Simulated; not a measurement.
## AgNbO3 (Cmcm) by several functionals

All numbers come from a plane-wave code. Calculated for a static, non-magnetic cell.

The cell is AgNbO3 (Cmcm) from a database of computed structures; cell and atoms were relaxed with r2SCAN. The symmetry is Cmcm (No. 63, orthorhombic); conventional cell a = 7.806 Å, b = 7.871 Å, c = 7.884 Å, 12.11 Å³ an atom. Nb has 6 O at 1.99 Å; Ag has 4 O at 2.41–2.51 Å; Ag has 6 O at 2.56–2.65 Å; O has 2 Nb at 1.99 Å and 2 Ag at 2.56 Å; O has 2 Nb at 1.99 Å and 1 Ag at 2.41 Å; O has 2 Nb at 1.99 Å and 2 Ag at 2.51–2.65 Å.

```xyz
20
Lattice="3.9032 -3.9354 0.0000 3.9032 3.9354 0.0000 0.0000 0.0000 7.8841" Properties=species:S:1:pos:R:3 pbc="T T T"
Nb    1.9516   -1.9677    0.0000
Nb    1.9516    1.9677    0.0000
Nb    1.9516   -1.9677    3.9421
Nb    1.9516    1.9677    3.9421
Ag    3.9032    3.8879    5.9131
Ag    3.9032   -3.8879    1.9710
Ag    3.9032   -0.0326    5.9131
Ag    3.9032    0.0326    1.9710
O     5.5362    0.0000    0.0000
O     5.5362    0.0000    3.9421
O     2.2702    0.0000    0.0000
O     2.2702    0.0000    3.9421
O     3.9032   -2.2722    7.6122
O     3.9032    2.2722    0.2719
O     3.9032   -2.2722    4.2139
O     3.9032    2.2722    3.6702
O     5.5825    2.0185    5.9131
O     5.5825   -2.0185    1.9710
O     2.2239   -2.0185    1.9710
O     2.2239    2.0185    5.9131
```

Relaxed lattice by functional, symmetry kept:
```
functional  k mesh  a (Å)  b (Å)  c (Å)  volume (Å³/atom)
       PBE   4×4×4  7.877  7.930  7.951             12.42
    r2SCAN   4×4×4  7.806  7.871  7.884             12.11
```

Gaps on the r2SCAN cell, each the least over its mesh and the special points:
```tsv
level	k mesh	gap (eV)	kind	edges	least direct gap (eV)
PBE	6×6×4	1.11	direct	Y	1.11
PBE+SOC	6×6×4	1.05	direct	Y	1.05
r2SCAN	6×6×4	1.41	direct	Y	1.41
HSE06	4×4×2	2.42	direct	Y	2.42
PBE0	4×4×2	3.14	direct	Y	3.14
```
PBE, PBE+SOC: smearing of 0.02 eV; the others have fixed occupations.
Wave cutoffs: 420 eV, 500 eV (r2SCAN).

With HSE06 the gap is 2.42 eV and direct, at Y. Spin-orbit coupling changes the PBE gap by -0.06 eV, to 1.05 eV.

r2SCAN covers 23 % of the step from PBE to HSE06. For gaps to 0.1 eV, spin-orbit coupling (up to 0.06 eV here) is at the margin. All these functionals give a gap of the same kind, direct.

r2SCAN (ground state on 4×4×4): The electronic dielectric tensor ε∞ is 7.19, 7.28 and 7.21 along x, y and z. Born charges, averaged over directions: Nb +9.45, Ag +1.42 to +1.48, O -3.65 to -3.59 e. The program notes that the ground state's band table doesn't vouch for all the bands that the response reads.

Only the levels marked +SOC include spin-orbit coupling.

The meshes of the hybrids are coarse, so their gaps aren't converged to the digits shown.

Timing: 8 timed runs behind this (inputs of 20 atoms) needed 11 s to 3.4 min of wall time each (median 19 s), on one NVIDIA H100 GPU, with 2 threads of AMD EPYC 7R13 (Zen 3). Of these: r2SCAN single point, 11 s; PBE band structure, 16 s; r2SCAN relaxation, 18 s; PBE relaxation, 20 s; HSE06 single point, 2.3 min; PBE0 single point, 2.6 min. The times give a sense of scale, and aren't a controlled comparison. The hosts were shared, and the program was a development build.
